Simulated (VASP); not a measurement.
SiF4:

```
Si F
1.0
    -2.70500    2.70500    2.70500
     2.70500   -2.70500    2.70500
     5.41000    5.41000    0.00000
Si F
2 8
Cartesian
  2.7845 7.7799 2.5016
  2.7845 2.3699 2.5016
  0.9106 1.0143 0.9814
  3.6156 3.7193 3.6864
  0.9106 -0.8467 4.5303
  3.6156 1.8583 1.8253
  1.7546 1.8583 3.6864
  4.4596 4.5633 0.9814
  1.7546 -1.6907 1.8253
  1.7546 3.7193 1.8253
```

The cell isn't the ideal one: atoms moved 0.5 Å in one direction.

Base run:

| Quantity | Value |
| --- | --- |
| Program | VASP 6.6.1 |
| Functional | AM05 |
| Potentials or basis | VASP PAW PBE potentials, release 64 (Si, F) |
| Cutoff | 520 eV |
| k mesh | 5 × 5 × 3 |
| Occupations | fermi-dirac, width 0.05 eV |
| Spin | no spin polarisation |

Its results: band gap on the k mesh 4.63 eV; pressure 19.6 GPa; largest force 47.864 eV/Å.

Q: The run is repeated on the same cell with these changes: functional from AM05 to SCAN. What comes out?

A: Band gap on the k mesh 5.35 eV; pressure 15.7 GPa; largest force 46.907 eV/Å.

SCAN gives the wider gap, since meta-GGAs in the generalised Kohn-Sham scheme recover part of the derivative discontinuity.

Caveats: the PAW data sets were made with another functional, which shifts forces and pressure a little.

Wall times with 10 atoms in the input: AM05 band structure, 6 min; SCAN band structure, 20 min. They ran on one MPI rank of Intel Xeon Platinum 8488C (Sapphire Rapids). Launch command: `mpirun -np 1 vasp_std > vasp.out`. Each time covers all that its run computed. The hosts were shared with other jobs.
